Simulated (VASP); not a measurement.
**WO3 in VASP: convergence with ENAUG**

Input of the first run (ENAUG 300); the others differ in this setting and in those tied to it:

The input INCAR:

```
SYSTEM = WO3
PREC = Medium
ENCUT = 520
EDIFF = 1E-6
ISMEAR = 0
SIGMA = 0.02
LREAL = .FALSE.
LASPH = .TRUE.
NELM = 60
ALGO = Normal
ISIF = 2
LWAVE = .FALSE.
LCHARG = .FALSE.
GGA = PE
ENAUG = 300
```

The input KPOINTS:

```
regular mesh
0
G
  5 5 5
  0 0 0
```

POSCAR

```
WO3
1.0
    3.8062047500      0.0000000000      0.0000000000
    0.0000000000      3.8062047500      0.0000000000
    0.0000000000      0.0000000000      3.8062047500
W O
1 3
Direct
   -0.0023520000     -0.0013480000     -0.0001250000
    0.5013070000      0.0027620000      0.0053550000
   -0.0006440000      0.5085170000     -0.0001000000
   -0.0005970000     -0.0007900000      0.4976140000
```

Potentials or basis: VASP PAW PBE potentials, release 64 (W_sv, O).

Command:

```sh
$ cat potpaw_PBE.64/W_sv/POTCAR potpaw_PBE.64/O/POTCAR > POTCAR
$ mpirun -np 1 vasp_std > vasp.out
```

The cell isn't the ideal one: atoms moved at random, drawn with an rms of 0.02 Å.

The cell comes from a database or a generator and needn't be the stable form of this composition.

Hardware: 1 thread of Intel(R) Xeon(R) Platinum 8559C (Emerald Rapids) (shared host).

Question: The values tried are 300, 400, 500, 700, 900, 1200, 1600, loosest first. From which on does the pressure stay within 0.1 GPa of the tightest run that finished?

Answer: From 500 on.

| ENAUG | energy less the tightest run, at zero smearing (meV/atom) | pressure (GPa) | largest force (eV/Å) | SCF cycles | CPU time (s) | peak memory (GiB) |
| --- | --- | --- | --- | --- | --- | --- |
| 300 | -1.19 | 5.88 | 0.410 | 13 | 14 | 0.16 |
| 400 | -1.19 | 5.88 | 0.410 | 13 | 16 | 0.16 |
| 500 | -0.43 | 5.75 | 0.407 | 13 | 16 | 0.15 |
| 700 | -0.05 | 5.69 | 0.403 | 13 | 17 | 0.16 |
| 900 | -0.01 | 5.73 | 0.402 | 13 | 19 | 0.17 |
| 1200 | 0.00 | 5.71 | 0.403 | 13 | 16 | 0.17 |
| 1600 | 0.00 | 5.72 | 0.404 | 13 | 16 | 0.18 |

Against the tightest run, the energy stays within 1 meV/atom from 500 on; the largest force stays within 0.005 eV/Å from 500 on. The tightest run that finished is the yardstick and may itself not be fully converged.
